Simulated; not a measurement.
**InP: from supercell energies to defect levels (Ni on the In site)**

The calculation used DFT PBE, scalar-relativistic, plane waves, PAW. Run with 420 eV cutoff, 2×2×2 k-mesh, shifted by half a step, Gaussian smearing of 0.01 eV, collinear spin.

Host crystal, relaxed:

```
In P
1.0
     4.20628    0.00000    0.00000
    -2.10314    3.64274    0.00000
     0.00000    0.00000    6.90505
In P
2 2
Direct
  0.66667 0.33333 0.50017
  0.33333 0.66667 0.00017
  0.66667 0.33333 0.87483
  0.33333 0.66667 0.37483
```

The Ni on the In site was set at (0.667, 0.333, 0.500) of the host cell, in a supercell of 48 sites (1270 Å³), relaxed at fixed cell in each charge q. The host's Kohn–Sham gap is 0.50 eV and its static dielectric constant 14.2 (mean). For each charge: the supercell's free energy over the neutral one with q electrons exchanged at the valence band top, F(q) − F(0) + qE_v; the image-charge term; and the term that aligns the potential far from the defect with the host's.

| q | F(q) − F(0) + qE_v (eV) | image charge (eV) | alignment (eV) |
| --- | --- | --- | --- |
| +1 | 0.106 | 0.133 | -0.192 |
| 0 | 0.000 | 0.000 | 0.000 |

**Question.** Add the terms and find the levels between neighbouring charges, ε(q/q′) = [A(q′) − A(q)]/(q − q′), with and without the two corrections.

**Answer.** A(q): 0.047 eV for +1, 0.000 eV for 0.
```tsv
level	corrected (eV over E_v)	uncorrected (eV)
(+1/0)	-0.05	-0.11
```

As a check, a point charge in a simple cubic cell of this volume has q²αe²/(2εL) = 0.133 q² eV (e² = 14.40 eV Å, α = 2.837, L = 10.83 Å); the shape of the real cell and the anisotropy of ε can change it somewhat. The term grows as q², so it pushes donor levels down and acceptor levels up.

**Question.** Which of these charges is lowest with the Fermi level at the valence band top, at mid-gap and at the conduction band bottom?

**Answer.** The line A(q) + qE_F that lies lowest gives the charge: 0 at E_F = 0.00 eV, 0 at E_F = 0.25 eV, 0 at E_F = 0.50 eV. (+1/0) falls outside this Kohn–Sham gap, so the change of charge isn't reached within it; the real gap is usually wider and may hold a localised level, while a level that comes from a carrier in the host's bands only marks the band edge and moves with it. In charge +1 the cell has partly filled levels, from a carrier spread over the host's bands, a defect level that the small cell broadens into a band, or a degenerate defect level that the symmetric start can't split, so the levels beside it are doubtful. In charge +1 the extra carrier may sit in the host's bands, sampled away from their edge; a term of -0.05 eV would put the level beside it at that edge (it also undoes corrections that don't apply to a spread carrier) and isn't included above. Charges beyond those computed could lie lower near the band edges.

**Question.** The neutral defect forms at 1.66 eV with atoms taken from and returned to the elements. What are the formation energies at those three Fermi levels, and what share of sites would hold the defect at 1200 K with E_F at mid-gap, if the host still stood at that temperature?

**Answer.** E_f = E_f(0) + A(q) + qE_F = 1.66, 1.66, 1.66 eV. In the dilute limit the share is exp(−E_f/k_BT) = exp(−1.660/0.1034) = 1.1×10⁻⁷, leaving out degeneracy and vibrational entropy. Both elements stand at their elemental potentials, a limit that the host or competing compounds often put out of reach. The small cell and the narrow Kohn–Sham gap leave errors of tenths of an eV or more, which change the share by orders of magnitude.

3 further runs of this set didn't finish or converge.

Cost: 6 of the runs behind this needed 5.6 s to 8.5 min of wall time each (median 32 s), on 1 to 4 threads of Arm Neoverse V1 or Arm Neoverse V2 (where recorded). Of these: PBE single point, 33 s on 4 threads; PBE relaxation (2 runs), 5.4 to 8.5 min each on 4 threads. Launch command of the longest: `dft run input.yaml --threads 4 --pin off --max-ram 6144MiB --backend cpu --events-out ev --progress --plain --runs-dir out`. Each time covers all that its run computed. Some machines were shared, so the times are rough. The program was a development build.
